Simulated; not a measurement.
Space group P6/mmm (No. 191). a = 3.108 Å, b = 3.108 Å, c = 3.329 Å, α = 90.00°, β = 90.00°, γ = 120.00°
```csv
atom,site,symmetry,x,y,z
Nb,1a,6/mmm,0.0000,0.0000,0.0000
B,2d,-6m2,0.3333,0.6667,0.5000
```

Equation of state of this NbB₂ structure (not necessarily the ground state), with shape and atoms relaxed at each volume where symmetry leaves them free. It has no gap at any of these volumes. The calculation used DFT PBE, scalar-relativistic, plane waves, PAW.

Settings: cutoff 420 eV, Γ-centred mesh 15×15×12 on the computed 3-atom cell, Gaussian smearing of 0.10 eV; no spin polarisation.

```
V (Å³/atom) E − E(largest V) (meV/atom) P (GPa)
      8.169                        76.97    47.27
      8.448                         7.88    32.62
      8.726                       -37.60    20.05
      9.005                       -62.82     9.26
      9.283                       -70.64     0.00
      9.562                       -63.51    -7.96
      9.840                       -43.53   -14.80
     10.211                         0.00   -22.44
```

**Question.** Fit a third-order Birch–Murnaghan equation to E(V).

**Answer.** V0 = 9.28 Å³/atom, B0 = 286 GPa, B0' = 4.0.

Cost: 8 runs of about 1.2 core-minutes in all, on Intel Xeon 6975P-C (Granite Rapids) (shared hosts).